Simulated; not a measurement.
Crystal: CaF2 (Fluorite).

```xyz
3
Lattice="0.0000 2.7310 2.7310 2.7310 0.0000 2.7310 2.7310 2.7310 0.0000" Properties=species:S:1:pos:R:3 pbc="T T T"
Ca    0.0000    0.0000    0.0000
F     4.0965    4.0965    4.0965
F     1.3655    1.3655    1.3655
```

| Property | Result |
| --- | --- |
| Program | unnamed code |
| Task | relaxation of cell and atoms |
| Functional | PBEsol |
| Dispersion | D4 |
| Potentials or basis | built-in PAW |
| Cutoff | 420 eV (not typed: the program's choice for these potentials) |
| k mesh | 8 × 8 × 8 |
| Occupations | fermi-dirac, width 0.05 eV |
| Spin | no spin polarisation |

At the start: volume 13.58 Å³/atom.

Task: Where does the relaxation end?

Result: It ends after 6 steps and the volume is 13.16 Å³/atom (-3.1 %); space group Fm-3m (No. 225, to 0.05 Å).

Step by step:
| step | energy change (eV) | largest force (eV/Å) | volume (Å³) |
| --- | --- | --- | --- |
| 1 | 0.0000 | 0.0000 | 40.74 |
| 2 | -0.0136 | 0.0000 | 39.70 |
| 3 | -0.0143 | 0.0000 | 39.56 |
| 4 | -0.0106 | 0.0000 | 39.56 |
| 5 | -0.0110 | 0.0000 | 39.48 |
| 6 | -0.0106 | 0.0000 | 39.48 |

Final structure:
```
Ca F
1.0
     0.00000    2.70254    2.70254
     2.70254    0.00000    2.70254
     2.70254    2.70254    0.00000
Ca F
1 2
Direct
  0.00000 0.00000 0.00000
  0.75000 0.75000 0.75000
  0.25000 0.25000 0.25000
```

Caveat: the plane-wave basis is chosen anew once the cell has moved, so the energies of steps on either side of that aren't comparable; the pressure holds a Pulay correction of +0.6 GPa for the finite cutoff; the PAW data sets come from PBE, with cores solved anew for the run's functional, which leaves a small shift of forces and pressure.

Timing: the PBEsol+D4 cell relaxation behind this (3 atoms in its input) took 3.8 s on 2 threads of Intel Xeon 6975P-C (Granite Rapids), with a peak memory of 0.37 GiB. Command: `dft run input.yaml --threads 2 --pin off --max-ram 5632MiB --backend cpu --events-out ev --progress --plain --runs-dir out`. The host was shared with other jobs. The program was a development build.
